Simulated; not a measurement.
Al6C3N2: checking a database structure before trusting its electric field gradients

The cell is an entry of the Crystallography Open Database (COD).

Space group R-3m:H (No. 166); a = 3.2480, c = 40.0300 Å, γ = 120.00°.

```
site  Wyckoff  site symmetry       x       y       z
 Al1       6c             3m  0.0000  0.0000  0.8079
 Al3       6c             3m  0.0000  0.0000  0.6909
 Al5       6c             3m  0.0000  0.0000  0.0843
  C7       3a            -3m  0.0000  0.0000  0.0000
  C8       6c             3m  0.0000  0.0000  0.1346
   N       6c             3m  0.0000  0.0000  0.7402
```

One atom of each set is listed; the run and its k-mesh use a cell of 11 atoms with edges of 13.47, 13.47, 13.47 Å.

Method: Kohn–Sham DFT, PBE, plane waves and PAW, scalar-relativistic, 420 eV cutoff, Γ-centred 10×10×10 k-points, Fermi–Dirac smearing 0.02 eV.

Task: Do the atoms and the cell lie near the calculated equilibrium?

Result: No. The largest force is 3.3 eV/Å, on atom 11 (N: 4 Al at 1.92–1.97 Å; also 1 Al at 2.71 Å), and the pressure is 4.9 GPa, with principal stresses up to 9 GPa in size. Such values can come from imprecise or misplaced coordinates, missing atoms or a wrong setting of the space group; the run alone doesn't tell which, and gradients calculated on this entry can't be taken for those of the compound at ambient conditions.

The run behind this (11 atoms in its input) took 30 s of wall time on one thread of Arm Neoverse V1. The command was `dft run input.yaml --threads 1 --pin off --max-ram 2560MiB --backend cpu --events-out ev --progress --plain --runs-dir out`. The host was shared with other jobs. The program was a development build.
